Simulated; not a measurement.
input.yaml for CaNi2As2

```yaml
crystal:
  lattice:
    - [-2.0284436171, 2.0284436171, 4.9731186987]
    - [2.0284436171, -2.0284436171, 4.9731186987]
    - [2.0284436171, 2.0284436171, -4.9731186987]
  atoms:
    - { symbol: Ca, position: [0.0, 0.0, 0.0] }
    - { symbol: Ni, position: [0.75, 0.25, 0.5] }
    - { symbol: Ni, position: [0.25, 0.75, 0.5] }
    - { symbol: As, position: [0.3678018, 0.3678018, 0.0] }
    - { symbol: As, position: [0.6321982, 0.6321982, 0.0] }
basis:
  ecutwfc: 420
  ecutrho_ratio: 5
kpoints:
  mp_grid: { grid: [4, 4, 4] }
hamiltonian:
  xc: pbe
scf:
  occupations: { method: gaussian, width: 0.1 }
output:
  forces: true
  stress: true
  eigenvalues: true
```

Command:

```bash
dft run input.yaml --threads 1 --pin off --max-ram 1331MiB --backend cpu --events-out ev --progress --plain --runs-dir out
```

Output, shortened (HF is the Harris–Foulkes energy, dr2 the density residual in eV):

```text
basis.fft_grid_basis auto: the FFT boxes are laid along the combinations [[1, 0, 1], [0, 1, 1], [0, 0, 1]] of the cell's own vectors, 4.057, 4.057 and 5.741 Å long. The dense box has 32×32×45 points. Along the cell's own vectors, as sized, it would have 45×45×45, 1.98 times as many. Of the 16 symmetry operations that the crystal satisfies within crystal.symmetry.tolerance (time reversal apart …
Pseudopotential: Ca, paw, valence charge 10, recommended cutoff 420 eV (normal)
Pseudopotential: Ni, paw, valence charge 18, recommended cutoff 420 eV (normal)
Pseudopotential: As, paw, valence charge 15, recommended cutoff 420 eV (normal)
Crystal: 5 atoms, lattice volume = 81.849 Å³
Basis set: ecut = 420 eV, 1621 PW (Γ), FFT grids on a1+a3, a2+a3, a3, exchange–correlation on 64×64×90 points (8 copies of the dense FFT grid, shifted against one another)
Bands: 46, of which v1, the nominal top of the filled ones, is band 38 counted from 1 (37 counted from 0)
Symmetry: 16 space group operations
Space group: I4/mmm (ITA 139), of the structure as read, at distance tolerance 4.3e-5 Å
k-points: 13 of 64
Initial density: superposition of atomic densities, corrected by the library's trained network
SCF iter   1: HF=-23211.924974 eV  Δρ=5.77e-3  dr2=2.67e-2
SCF iter   2: HF=-23211.923532 eV  Δρ=1.96e-3  dr2=3.46e-3
SCF iter   3: HF=-23211.922883 eV  Δρ=1.01e-3  dr2=1.34e-3
SCF iter   4: HF=-23211.922712 eV  Δρ=2.95e-4  dr2=1.30e-4
SCF iter   5: HF=-23211.922695 eV  Δρ=8.48e-5  dr2=4.86e-6
SCF iter   6: HF=-23211.922697 eV  Δρ=3.89e-5  dr2=1.12e-6
SCF iter   7: HF=-23211.922697 eV  Δρ=1.25e-5  dr2=1.44e-7
SCF iter   8: F=-23211.922697 eV  HF=-23211.922697 eV  Δρ=5.91e-6  dr2=2.86e-8
SCF 1 converged in 8 iterations: F = -23211.922697 eV  dr2 = 2.86e-8
SCF converged after 8 iterations
Free energy (F): -23211.922697 eV
E sigma→0 (E₀):  -23211.915049 eV
Entropy (-TS):   -0.015295 eV (-3.059 meV/atom)
Fermi energy:    13.459308 eV
--- Forces (eV/Å), atoms counted from 1 ---
  atom   1  Ca     0.00000000     0.00000000    -0.00000000
  atom   2  Ni     0.00000000    -0.00000000     0.00000000
  atom   3  Ni     0.00000000    -0.00000000     0.00000000
  atom   4  As     0.00000000    -0.00000000     0.09914010
  atom   5  As    -0.00000000    -0.00000000    -0.09914010
--- Stress (GPa, compression-positive) ---
        3.181366       0.000000       0.000000
        0.000000       3.181366       0.000000
        0.000000       0.000000       1.445725
  P = ⅓ Tr σ = 2.6028 GPa (26.028 kbar)
```

These settings were drawn at random to show what each does; none of the numbers is a converged property of the crystal.

Time and hardware: of two timed runs behind this (PBE single point; inputs of 5 atoms), the shorter needed 3.6 s of wall time and the longer 25 s, on one thread (processor not recorded). The program was a development build.
